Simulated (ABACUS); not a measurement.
## GaNi under changes of volume

One of the cells (12.019 Å³/atom); the others are scaled copies at fixed shape and fractional positions:

```
CELL_PARAMETERS angstrom
2.88600 0.00000 0.00000
0.00000 2.88600 0.00000
0.00000 0.00000 2.88600
ATOMIC_POSITIONS crystal
Ga 0.00000 0.00000 0.00000
Ni 0.50000 0.50000 0.50000
```

| Quantity | Value |
| --- | --- |
| Program | ABACUS 3.10.1 |
| Functional | PBE |
| Potentials or basis | PseudoDojo NC SR 0.4.1 PBE standard |
| Cutoff | 1361 eV |
| Density cutoff | 5442 eV |
| Basis | DZP LCAO (the cutoffs set its grid) |
| k mesh | 9 × 9 × 9 |
| Occupations | fermi-dirac, width 0.05 eV |
| Spin | collinear spin, ferromagnetic start |
| Starting moments | [0.0, 1.0] μB |

| volume (Å³/atom) | energy over the lowest point (meV/atom) | pressure (GPa) |
| --- | --- | --- |
| 11.298 | 72.38 | 20.4 |
| 11.538 | 45.54 | 15.6 |
| 11.778 | 25.53 | 11.2 |
| 12.019 | 11.71 | 7.3 |
| 12.259 | ? | ? |
| 12.499 | 0.00 | 0.8 |
| 12.740 | 1.18 | -2.0 |

Problem. What does the run at 12.259 Å³/atom give?

Solution. Energy over the lowest point 3.57 meV/atom; pressure 3.9 GPa.

Worked out: A Birch-Murnaghan fit of order 3 (a polynomial in V^(-2/3)) to the other rows has its minimum at 12.55 Å³/atom with B0 = V·E''(V) = 152 GPa and B' = 4.5. It gives 3.37 meV/atom at 12.259 Å³/atom, against the run's 3.57, and -dE/dV = 3.8 GPa, against 3.9.

Energies are extrapolated to zero smearing.

Caveats: the atomic orbitals were generated for these runs and aren't a published set; the basis of atomic orbitals isn't converged, which shifts pressures, moduli and gaps.

Run times: 7 timed runs behind this (PBE equation of state; inputs of 2 atoms) needed 21 to 24 s of wall time each (median 23 s), on 4 MPI ranks of Intel Xeon Platinum 8259CL (Skylake/Cascade Lake). Launch command: `OMP_NUM_THREADS=1 mpirun -np 4 abacus > log`. The hosts were shared with other jobs.
